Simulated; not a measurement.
HfO₂: strain energy, fitted

HfO₂, P4_2/nmc, a = 3.577 Å, c = 5.203 Å. This isn't the usual stable structure of the compound. The program: r2SCAN, PAW, 500 eV, Γ-centred 6×6×6 mesh on 6 atoms, Gaussian smearing 0.02 eV; no spin polarisation. Series: shear of c along a, cell held, atoms relaxed; x is the strain in per cent (engineering shear). y is the free energy over the unstrained cell, V0 = 11.094 Å³/atom. Symmetry makes y even in x.

```tsv
x (%)	y (meV/atom)
0.0	0.00
1.5	0.14
3.0	0.55
4.5	1.20
6.0	2.05
9.0	?
```

Q: Fit y = c2 x² + c4 x⁴ to the other rows, turn c2 into a modulus, and predict the missing energy.

A: Least squares on the rows shown. y = 0.06235 x² − 0.0001502 x⁴. In eV per unit strain² c2 is 0.6235; this is the shear stiffness (E = ½ C V0 γ²): 2 × 0.6235 × 160.2 / (11.094) = 18.0 GPa. At x = 9.0 the fit asked for gives 4.06 meV/atom. The run gave 4.26 meV/atom, so the fit is 0.20 meV/atom too low, 4.7 % of the span of the series, against an rms of 0.001 meV/atom on the fitted rows. The row lies outside the fitted range. With a term in x⁶ added, a fit to the same known rows predicts 4.21 meV/atom, so most of the miss is curvature that the known rows already hold.

Spin–orbit coupling is left out, which can shift energies with elements as heavy as these.

Cost: 12 of the runs behind this (inputs of 6 atoms) needed 4.4 to 63 s of wall time each (median 25 s), on one thread of AMD EPYC 9R45 (Zen 5). Among them: r2SCAN single point, 4.4 s; r2SCAN relaxation (5 runs), 42 to 63 s each. This isn't a like-for-like benchmark. The hosts were shared, and the program was a development build.
